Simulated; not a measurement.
**In: equation of state with r2SCAN**

Crystal: In.

```
CELL_PARAMETERS angstrom
-1.88253 1.88253 1.88253
1.88253 -1.88253 1.88253
1.88253 1.88253 -1.88253
ATOMIC_POSITIONS crystal
In 0.00000 0.00000 0.00000
```

This isn't the form of In at room conditions, which is tetragonal.

```yaml
Program: an electronic-structure code
Task: equation of state
Functional: r2SCAN
Potentials_or_basis: all-electron LAPW, scalar-relativistic
Basis_error_allowed: 0.001 eV/atom
k_mesh: 10 × 10 × 10
Occupations: fermi-dirac, width 0.05 eV
Spin: no spin polarisation
```

The equilibrium volume is 26.56 Å³/atom. The bulk modulus is 38 GPa. The pressure derivative of the bulk modulus is 5.6 (rough: it moves with the points fitted).

Energy against volume, from the lowest point:
| volume (Å³/atom) | energy (meV/atom) |
| --- | --- |
| 25.085 | 11.08 |
| 25.618 | 4.26 |
| 26.152 | 0.70 |
| 26.686 | 0.00 |
| 27.220 | 1.77 |
| 27.753 | 5.69 |
| 28.287 | 11.58 |

All runs of the series together: 26 s on 1 thread of AMD EPYC 7R13 Processor (Zen 3), with other jobs on the host.
